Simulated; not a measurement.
**ClF3: field gradients at two levels of theory**

Cell: a Materials Project structure (computed, not necessarily an observed phase).

```xyz
16
Lattice="8.5735 0.0000 0.0000 0.0000 6.0524 0.0000 0.0000 0.0000 4.3968" Properties=species:S:1:pos:R:3 pbc="T T T"
Cl    1.3741    4.5393    2.7027
Cl    7.1994    1.5131    1.6940
Cl    5.6608    4.5393    3.8924
Cl    2.9127    1.5131    0.5043
F     0.3775    4.5393    3.9717
F     7.2617    5.8342    1.6204
F     2.9750    5.8342    0.5779
F     4.6642    4.5393    2.6235
F     2.9750    3.2444    0.5779
F     8.1960    1.5131    0.4251
F     7.2617    3.2444    1.6204
F     1.3117    2.8080    2.7763
F     5.5985    2.8080    3.8188
F     1.3117    0.2182    2.7763
F     5.5985    0.2182    3.8188
F     3.9092    1.5131    1.7733
```

Atoms are numbered from 1 in the order listed; like atoms form one site, named after its first atom.

First run. Level of theory: DFT, PBE, plane waves and PAW, scalar-relativistic, 420 eV cutoff, Γ-centred 4×5×7 k-points, Fermi–Dirac smearing 0.05 eV.

| site | atom | V_zz (10²¹ V/m²) | η |
| --- | --- | --- | --- |
| Cl | 1 | -73.1 | 0.06 |
| F5 | 5 | 39.3 | 0.05 |
| F6 | 6 | 25.3 | 0.17 |

Second run. The same atoms and settings, except that the functional is r2SCAN and the cutoff is 500 eV.

Q: Given the first result, estimate the second.

A: 

```tsv
site	atom	V_zz	η	change of V_zz
Cl	1	-73.9	0.07	-0.80
F5	5	41.1	0.04	+1.88
F6	6	26.2	0.15	+0.99
```

The largest change of V_zz is on F5, from 39.3 to 41.1. In per cent, |V_zz| changes by +1 on Cl, +4 to +5 on F (all sites that start above 0.5).

For the first run: At this cell the principal stresses reach 5 GPa in size with PBE, which can matter for small gradients. The largest force is 0.5 eV/Å, so the atoms aren't at the calculated equilibrium and relaxing them would move these values.

Timing: of two timed runs behind this (inputs of 16 atoms), the shorter needed 47 s of wall time and the longer 1.7 min, on one thread of Arm Neoverse V1. Launch command: `dft run input.yaml --threads 1 --pin off --max-ram 2560MiB --backend cpu --events-out ev --progress --plain --runs-dir out`. The hosts were shared, and the program was a development build.
